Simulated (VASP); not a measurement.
Runs of VASP 6.6.1 on MnPt. Symmetry: P4/mmm, No. 123, tetragonal system. The conventional cell has a = 2.830 Å, b = 2.830 Å, c = 3.660 Å, α = 90.00°, β = 90.00°, γ = 90.00°. Pt (site symmetry 4/mmm) is surrounded by 8 Mn at 2.71 Å and 4 Pt at 2.83 Å. Around Mn (site symmetry 4/mmm) lie 8 Pt at 2.71 Å and 4 Mn at 2.83 Å. 

```tsv
level	gap on the mesh (eV)	pressure (GPa)	moment (μB)	relaxed volume (Å³/atom)
PBEsol+D4	none	0.0	4.30	14.21
revPBE+D3	none	0.0	(b)	14.69
revPBE+D3(BJ)	none	0.0	4.42	(c)
RPBE+D4	none	0.1	4.43	14.73
RPBE+D3	none	-0.1	4.45	15.18
revPBE+D4	none	0.0	4.43	14.72
PBEsol+rVV10	none	0.0	(a)	(d)
```

Alike in all rows: task relaxation of cell and atoms; potentials or basis VASP PAW PBE potentials, release 64 (Pt, Mn_pv); spin collinear, ferromagnetic start; cell relaxed; k mesh 9 × 9 × 7; cutoff (eV) 600; smearing fermi-dirac 0.05 eV.

**Question.** Estimate the missing entries.

**Answer.** (a) 4.34; (b) 4.39; (c) 14.54; (d) 14.39.

Caveats: the PAW data sets were made with another functional, which shifts forces and pressure a little; pairwise dispersion overbinds metals, which lowers pressure and volume.

A k mesh can miss the band edges, and the runs leave out spin-orbit coupling on Pt.

A gap of «none» marks a metal or a gap under the smearing width.

Runs at the PBE level aren't shown here.

Time and hardware: 7 timed runs behind this (inputs of 2 atoms) needed 2.2 to 9 min of wall time each (median 3.9 min), on one MPI rank of Intel Xeon 6975P-C (Granite Rapids). For example: revPBE+D3(BJ) cell relaxation, 2.2 min; RPBE+D3 cell relaxation, 3.5 min; revPBE+D3 cell relaxation, 3.9 min; PBEsol+D4 cell relaxation, 9 min. Each time covers all that its run computed. The hosts were shared with other jobs.
